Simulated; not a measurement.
## SnAu (Yuanjiangite): the effect of target pressure

SnAu (Yuanjiangite):

```
Au Sn
1.0
     4.31400    0.00000    0.00000
    -2.15700    3.73603    0.00000
     0.00000    0.00000    5.51200
Au Sn
2 2
Direct
  0.00000 0.00000 0.50000
  0.00000 0.00000 0.00000
  0.66667 0.33333 0.75000
  0.33333 0.66667 0.25000
```

Alike in all runs:

* Program: an electronic-structure code
* Task: relaxation of cell and atoms
* Functional: PBEsol
* Potentials or basis: built-in PAW
* Cutoff: 420 eV (not typed: the program's choice for these potentials)
* k mesh: 7 × 7 × 5
* Occupations: fermi-dirac, width 0.05 eV
* Spin: no spin polarisation

Each run relaxes the cell or the atoms first.

Task: One run gave: relaxed volume 22.58 Å³/atom. Which target pressure did it use?
A. 0 GPa
B. 20 GPa
C. 2 GPa
D. 5 GPa
E. 10 GPa

Result: A.

```tsv
target pressure	relaxed volume (Å³/atom)
0 GPa	22.58
2 GPa	22.08
5 GPa	21.46
10 GPa	20.63
20 GPa	19.41
30 GPa	18.51
```

Caveats: the plane-wave basis is chosen anew once the cell has moved, so the energies of steps on either side of that aren't comparable; the PAW data sets come from PBE, with cores solved anew for the run's functional, which leaves a small shift of forces and pressure; the volume moved by over 15 % (some runs).

Cost: 6 timed runs behind this (PBEsol cell relaxation; inputs of 4 atoms) took 29 to 43 s of wall time each (median 32 s), on 2 threads of Intel Xeon at 2.5 GHz (Skylake/Cascade Lake). Launch command: `dft run input.yaml --threads 2 --pin off --max-ram 5632MiB --backend cpu --events-out ev --progress --plain --runs-dir out`. The hosts were shared, so the times are rough. The program was a development build.
